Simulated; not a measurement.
Fe3Si: equation of state with PBEsol

The system is Fe3Si.

```
Fe Si
1.0
     2.83564    0.00000    0.00000
     0.00000    2.83564    0.00000
     0.00000    0.00000    5.50704
Fe Si
3 1
Direct
  0.50000 0.50000 0.24224
  0.00000 0.00000 0.50000
  0.50000 0.50000 0.75777
  0.00000 0.00000 0.00000
```

Measurements of this composition are mostly on another form, of space group No. 225.

- Program: an electronic-structure code
- Task: equation of state
- Functional: PBEsol
- Potentials or basis: all-electron LAPW, scalar-relativistic
- Basis error allowed: 0.001 eV/atom
- k mesh: 9 × 9 × 5
- Occupations: fermi-dirac, width 0.05 eV
- Spin: collinear spin, ferromagnetic start
- Starting moments: [3.0, 3.0, 3.0, 0.0] μB

```json
{
  "Equilibrium volume": "10.59 Å³/atom",
  "Bulk modulus at fixed shape and positions": "221 GPa",
  "Pressure derivative of the bulk modulus": "4.1 (rough: it moves with the points fitted)"
}
```

Energy against volume, from the lowest point:
```csv
volume (Å³/atom),energy (meV/atom)
10.406,2.31
10.628,0.00
10.849,4.11
11.070,13.80
11.292,28.51
11.513,47.81
11.735,71.27
```

All runs of the series together: 2.3 min on 4 threads of Arm Neoverse V2 (shared host).

Caveat: the cell was scaled at fixed shape and fractional positions, which overstates the stiffness of a crystal with free parameters, most of all of layers and chains.
